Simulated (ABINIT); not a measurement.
Crystal: TlCl.

```
Tl Cl
1.0
     3.83400    0.00000    0.00000
     0.00000    3.83400    0.00000
     0.00000    0.00000    3.83400
Tl Cl
1 1
Direct
  0.00000 0.00000 0.00000
  0.50000 0.50000 0.50000
```

Base run:

- Program: ABINIT 10.8.3 (patched build)
- Functional: PBEsol
- Potentials or basis: PseudoDojo NC SR PBEsol v0.4.1 standard
- Cutoff: 735 eV
- k mesh: 5 × 5 × 5
- Occupations: fermi-dirac, width 0.05 eV
- Spin: no spin polarisation

Its results: band gap on the k mesh 2.81 eV, direct; pressure -1.5 GPa.

**Question.** After a change of settings the same cell gave: band gap on the k mesh 2.74 eV, direct; pressure -3.5 GPa. Which change was it?
A. functional from PBEsol to revPBE; potentials or basis from PseudoDojo NC SR PBEsol v0.4.1 standard to PseudoDojo NC SR PBE v0.4.1 standard; cutoff from 735 eV to 844 eV
B. functional from PBEsol to PBE; potentials or basis from PseudoDojo NC SR PBEsol v0.4.1 standard to PseudoDojo NC SR PBE v0.4.1 standard; cutoff from 735 eV to 844 eV
C. functional from PBEsol to LDA; potentials or basis from PseudoDojo NC SR PBEsol v0.4.1 standard to PseudoDojo NC SR LDA v0.4.1 standard; cutoff from 735 eV to 707 eV

**Answer.** C.

Caveats: spin-orbit coupling is left out, which as a rule narrows the gap of such compounds by several tenths of an eV; an odd mesh through Γ misses points on the zone boundary, where band edges often lie; the cutoff is short for stress, so the pressure is rough (some runs).

Wall-clock times with 2 atoms in the input: PBE single point, 11 s; PBEsol single point, 11 s; LDA single point, 15 s; revPBE single point, 15 s. They ran on one thread of Arm Neoverse V1 or Arm Neoverse V2. Launch command: `abinit run.abi > log 2>&1`. The times give a sense of scale, and aren't a controlled comparison. The hosts were shared, so the times are rough.
